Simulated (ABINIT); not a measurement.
# B2W (P6/mmm) in ABINIT: phonons with PBE

Aim: the phonons of B2W with PBE.

Program: ABINIT 10.8.3 (patched build). These are calculated values, not measurements. Logs are shortened: lines on timing, memory, paths and dates and some standing lists are left out, and cuts for length are marked. The log counts tension as positive stress, the text compression.

### Step 1. Starting point

It takes space group P6/mmm (No. 191, hexagonal). The conventional cell has a = 3.020 Å, b = 3.020 Å, c = 3.050 Å, α = 90.00°, β = 90.00°, γ = 120.00°. W (site symmetry 6/mmm) has 12 B at 2.32 Å as nearest neighbours. Around B (site symmetry -6m2) lie 3 B at 1.74 Å.

### Step 2. Phonons, PBE

Contents of run.abi:

```
# Datasets
ndtset 2

# Pseudopotentials
pp_dirpath "./"
pseudos "W.GGA_PBE-JTH.xml, B.GGA_PBE-JTH.xml"

# Structure
acell 3*1.0 Angstrom
rprim
     3.0200000000     0.0000000000     0.0000000000
    -1.5100000000     2.6153967194     0.0000000000
     0.0000000000     0.0000000000     3.0500000000
ntypat 2
znucl 74 5
natom 3
typat 1 2 2
xred
            0.0            0.0            0.0
            2/3            1/3            1/2
            1/3            2/3            1/2

# Plane-wave basis
ecut 16.0
pawecutdg 32.0
pawxcdev 0

# k points
ngkpt 12 12 12
nshiftk 1
shiftk 0.0 0.0 0.5

# Exchange and correlation
ixc 11

# Bands and occupations
nband 18
occopt 7
tsmear 0.00367493

# SCF cycle
nstep 80

# Output
prteig 0
prtebands 0
prtwf 0
prtden 0
prtpot 0

# Dataset 1: ground state
kptopt1 1
tolvrs1 1.0e-11
prtwf1 1
tolwfr1 1.0e-14
nbdbuf1 4
nline1 6

# Dataset 2: response at q = 0 to atomic displacements
rfphon2 1
rfatpol2 1 3
rfdir2 1 1 1
getwfk2 1
kptopt2 2
nqpt2 1
qpt2 0.0 0.0 0.0
tolvrs2 1.0e-9
```

Contents of mrgddb.in:

```
merged_DDB
B2W
2
runo_DS1_DDB
runo_DS2_DDB
```

Contents of anaddb.abi:

```
ddb_filepath "merged_DDB"
output_file "anaddb.abo"
outdata_prefix "ana"
asr 2
chneut 0
dipdip 0
dieflag 0
enunit 0
eivec 1
nph1l 1
qph1l 0.0 0.0 0.0 1.0
```

Potentials or basis: JTH PAW PBE v2.0.

On the command line:

```bash
mpirun --bind-to none -np 4 abinit run.abi > log 2>&1
mrgddb < mrgddb.in > mrgddb.log 2>&1
anaddb anaddb.abi > anaddb.log 2>&1
```

run.abo:

```text
.Version 10.8.3 of ABINIT
 DATASET    1 : space group P6/m m m (#191); Bravais hP (primitive hexag.)
================================================================================
 Values of the parameters that define the memory need for DATASET  1.
     intxc =       0    ionmov =       0      iscf =      17    lmnmax =      18
     lnmax =       6     mgfft =      24  mpssoang =       3    mqgrid =    3001
     natom =       3  nloc_mem =       2    nspden =       1   nspinor =       1
    nsppol =       1      nsym =      24    n1xccc =       1    ntypat =       2
    occopt =       7   xclevel =       2
       mpw =         515          nfft =       13824          nkpt =         114
Pmy_natom=         1
 PAW method is used; the additional fine FFT grid is defined by:
   mgfftf=        30    nfftf =     27000
================================================================================
================================================================================

 DATASET    2 : space group P6/m m m (#191); Bravais hP (primitive hexag.)
================================================================================
 Values of the parameters that define the memory need for DATASET  2 (RF).
     intxc =       0      iscf =       7    lmnmax =      18     lnmax =       6
     mgfft =      24  mpssoang =       3    mqgrid =    3001     natom =       3
  nloc_mem =       2    nspden =       1   nspinor =       1    nsppol =       1
      nsym =      24    n1xccc =       1    ntypat =       2    occopt =       7
   xclevel =       2
      nfft =       13824          nkpt =         864
Pmy_natom=         1
================================================================================
================================================================================

--------------------------------------------------------------------------------
------------- Echo of variables that govern the present computation ------------
--------------------------------------------------------------------------------
 -outvars: echo values of preprocessed input variables --------
            acell      1.8897261259E+00  1.8897261259E+00  1.8897261259E+00 Bohr
              amu      1.83850000E+02  1.08110000E+01
             ecut      1.60000000E+01 Hartree
           getwfk1          0
           getwfk2          1
             iscf1         17
             iscf2          7
              ixc          11
           jdtset        1    2
                       outvar_i_n : Printing only first  50 k-points.
           kptopt1          1
           kptopt2          2
         kptrlatt       12    0    0      0   12    0      0    0   12
          kptrlen      6.84836748E+01
            natom           3
            nband1         18
            nband2         18
           nbdbuf1          4
           nbdbuf2          2
           ndtset           2
            ngfft          24      24      24
          ngfftdg          30      30      30
             nkpt1        114
             nkpt2        864
            nline1          6
            nline2          4
             nqpt1          0
             nqpt2          1
            nstep          80
             nsym          24
           ntypat           2
                       prtocc : prtvol=0, do not print more k-points.
                       prtocc : prtvol=0, do not print more k-points.
           occopt           7
        optdriver1          0
        optdriver2          1
        pawecutdg      3.20000000E+01 Hartree
         pawxcdev           0
           prtden           0
        prtebands           0
           prteig           0
            prtwf1          1
            prtwf2          0
           rfphon1          0
           rfphon2          1
            rprim      3.0200000000E+00  0.0000000000E+00  0.0000000000E+00
                      -1.5100000000E+00  2.6153967194E+00  0.0000000000E+00
                       0.0000000000E+00  0.0000000000E+00  3.0500000000E+00
           shiftk      0.00000000E+00  0.00000000E+00  5.00000000E-01
          spgroup         191
           tolvrs1     1.00000000E-11
           tolvrs2     1.00000000E-09
           tolwfr1     1.00000000E-14
           tolwfr2     0.00000000E+00
           tsmear      3.67493000E-03 Hartree
            typat      1  2  2
           useylm           1
                       outvars : Printing only first  50 k-points.
           xangst      0.0000000000E+00  0.0000000000E+00  0.0000000000E+00
                       1.5100000000E+00  8.7179890647E-01  1.5250000000E+00
[... 197 lines left out ...]
'-kT*entropy'       : -2.29348620224263E-04
total_energy        : -7.47509829408129E+01
total_energy_eV     : -2.03407786906920E+03
...

--- !EnergyTermsDC
iteration_state     : {dtset: 1, }
comment             : '"Double-counting" decomposition of free energy'
band_energy         : -7.83687593023665E+00
Ewald energy        : -6.75712850158626E+01
psp_core            :  6.82324990002705E+00
xc_dc               : -1.37261901514820E+01
PAW spherical_terms :  7.56034749295343E+00
internal            : -7.47507537046008E+01
'-kT*entropy'       : -2.29348620224263E-04
total_energy_dc     : -7.47509830532210E+01
total_energy_dc_eV  : -2.03407787212798E+03
...

--- !EnergyTermsWithPAWCore
iteration_state     : {dtset: 1, }
comment             : 'Components of total free energy, including PAW core contributions'
Total energy        : -1.61926257810778E+04
Total energy DC     : -1.61926257811902E+04
Total energy (eV)   : -4.40623794465537E+05
Total energy DC (eV): -4.40623794468595E+05
...

 Cartesian components of stress tensor (hartree/bohr^3)
  sigma(1 1)= -1.09169907E-03  sigma(3 2)=  0.00000000E+00
  sigma(2 2)= -1.09169907E-03  sigma(3 1)=  0.00000000E+00
  sigma(3 3)= -1.65993533E-03  sigma(2 1)=  0.00000000E+00

-Cartesian components of stress tensor (GPa)         [Pressure=  3.7692E+01 GPa]
- sigma(1 1)= -3.21188956E+01  sigma(3 2)=  0.00000000E+00
- sigma(2 2)= -3.21188956E+01  sigma(3 1)=  0.00000000E+00
- sigma(3 3)= -4.88369834E+01  sigma(2 1)=  0.00000000E+00

================================================================================
== DATASET  2 ==================================================================

--- !DatasetInfo
iteration_state: {dtset: 2, }
dimensions: {natom: 3, nkpt: 864, mband: 18, nsppol: 1, nspinor: 1, nspden: 1, mpw: 515, }
cutoff_energies: {ecut:  16.0, pawecutdg:  32.0, }
electrons: {nelect:   2.00000000E+01, charge:   0.00000000E+00, occopt:   7.00000000E+00, tsmear:   3.67493000E-03, }
meta: {optdriver: 1, rfphon: 1, }
...

 mkfilename : getwfk/=0, take file _WFK from output of DATASET   1.

 Exchange-correlation functional for the present dataset will be:
  GGA: Perdew-Burke-Ernzerhof functional - ixc=11
  J.P.Perdew, K.Burke, M.Ernzerhof, PRL 77, 3865 (1996)

 Real(R)+Recip(G) space primitive vectors, cartesian coordinates (Bohr,Bohr^-1):
 R(1)=  5.7069729  0.0000000  0.0000000  G(1)=  0.1752242  0.1011658  0.0000000
 R(2)= -2.8534865  4.9423835  0.0000000  G(2)=  0.0000000  0.2023315  0.0000000
 R(3)=  0.0000000  0.0000000  5.7636647  G(3)=  0.0000000  0.0000000  0.1735007
 Unit cell volume ucvol=  1.6257021E+02 bohr^3
 Angles (23,13,12)=  9.00000000E+01  9.00000000E+01  1.20000000E+02 degrees
 setup1 : take into account q-point for computing boxcut.

 Coarse grid specifications (used for wave-functions):

 getcut: wavevector=  0.0000  0.0000  0.0000  ngfft=  24  24  24
         ecut(hartree)=     16.000   => boxcut(ratio)=   2.31253

 getcut : COMMENT -
  Note that boxcut > 2.2 ; recall that boxcut=Gcut(box)/Gcut(sphere) = 2
  is sufficient for exact treatment of convolution.
  Such a large boxcut is a waste : you could raise ecut
  e.g. ecut=   21.391184 Hartrees makes boxcut=2

 Fine grid specifications (used for densities):

 getcut: wavevector=  0.0000  0.0000  0.0000  ngfft=  30  30  30
         ecut(hartree)=     32.000   => boxcut(ratio)=   2.04401
--------------------------------------------------------------------------------

 ==>  initialize data related to q vector <==

 The list of irreducible perturbations for this q vector is:
    1)    idir= 1    ipert=   1
    2)    idir= 3    ipert=   1
    3)    idir= 1    ipert=   2
    4)    idir= 3    ipert=   2

================================================================================
[... 201 lines left out ...]
 2DEtotal=    0.4248095085E+01 Ha. Also 2DEtotal=    0.115596556170E+03 eV
    (2DErelax=   -6.7069755540E+01 Ha. 2DEnonrelax=    7.1317850625E+01 Ha)
    (  non-var. 2DEtotal :    4.2481116680E+00 Ha)

================================================================================

 ---- first-order wavefunction calculations are completed ----

 ==> Compute Derivative Database <==

  Dynamical matrix, in cartesian coordinates,
   if specified in the inputs, asr has been imposed
     j1       j2             matrix element
  dir pert dir pert     real part    imaginary part

   1    1   1    1         0.0847976912         0.0000000000
   1    1   1    2        -0.0423988456        -0.0000000000
   1    1   1    3        -0.0423988456        -0.0000000000

   2    1   2    1         0.0847976911         0.0000000000
   2    1   2    2        -0.0423988456         0.0000000000
   2    1   2    3        -0.0423988456        -0.0000000000
[... 25 lines left out ...]
   3    3   3    1        -0.1057834437         0.0000000000
   3    3   3    2        -0.0220243717        -0.0000000000
   3    3   3    3         0.1278078153        -0.0000000000

  Phonon wavevector (reduced coordinates) :  0.00000  0.00000  0.00000
 Phonon energies in Hartree :
   0.000000E+00  0.000000E+00  0.000000E+00  1.550634E-03  1.550634E-03
   2.449291E-03  2.757335E-03  4.004538E-03  4.004538E-03
 Phonon frequencies in cm-1    :
   0.000000E+00  0.000000E+00  0.000000E+00  3.403248E+02  3.403248E+02
   5.375572E+02  6.051651E+02  8.788945E+02  8.788945E+02

== END DATASET(S) ==============================================================
================================================================================

 -outvars: echo values of variables after computation  --------
            acell      1.8897261259E+00  1.8897261259E+00  1.8897261259E+00 Bohr
           etotal1    -7.4750983053E+01
           etotal2     4.2480950851E+00
            fcart1    -0.0000000000E+00 -0.0000000000E+00 -0.0000000000E+00
                       7.3721362178E-31  1.2768914490E-30 -0.0000000000E+00
                      -7.3721362178E-31 -1.2768914490E-30 -0.0000000000E+00
            fcart2     0.0000000000E+00  0.0000000000E+00  0.0000000000E+00
                       0.0000000000E+00  0.0000000000E+00  0.0000000000E+00
                       0.0000000000E+00  0.0000000000E+00  0.0000000000E+00
            rprim      3.0200000000E+00  0.0000000000E+00  0.0000000000E+00
                      -1.5100000000E+00  2.6153967194E+00  0.0000000000E+00
                       0.0000000000E+00  0.0000000000E+00  3.0500000000E+00
           strten1    -1.0916990716E-03 -1.0916990707E-03 -1.6599353278E-03
                       0.0000000000E+00  0.0000000000E+00  0.0000000000E+00
           strten2     0.0000000000E+00  0.0000000000E+00  0.0000000000E+00
                       0.0000000000E+00  0.0000000000E+00  0.0000000000E+00
           xangst      0.0000000000E+00  0.0000000000E+00  0.0000000000E+00
                       1.5100000000E+00  8.7179890647E-01  1.5250000000E+00
                       2.2452737528E-17  1.7435978129E+00  1.5250000000E+00
             xred      0.0000000000E+00  0.0000000000E+00  0.0000000000E+00
                       6.6666666667E-01  3.3333333333E-01  5.0000000000E-01
                       3.3333333333E-01  6.6666666667E-01  5.0000000000E-01
 Calculation completed.
```

Wall time 5.4 min (4 MPI ranks of Intel Xeon at 2.50GHz (Skylake/Cascade Lake), shared host); peak memory 1 GiB.

Results:

- Free energy: -2034.0779 eV
- Pressure: 37.7 GPa
- Highest phonon frequency at Γ, LO-TO splitting left out: 879 cm⁻¹

Stress tensor (GPa, compression positive):
```
32.12  0.00  0.00
 0.00 32.12  0.00
 0.00  0.00 48.84
```

Phonon frequencies in cm⁻¹ (negative: imaginary):
| q point | frequencies |
| --- | --- |
| (0.000, 0.000, 0.000) | 0 0 0 340 340 538 605 879 879 |

Caveat: the cell is more than 3 GPa from zero pressure, which shifts response properties; the pressure on the cell as given is tens of GPa; the atomic spheres overlap. The run has no spin-orbit coupling, so splittings on W are missing.
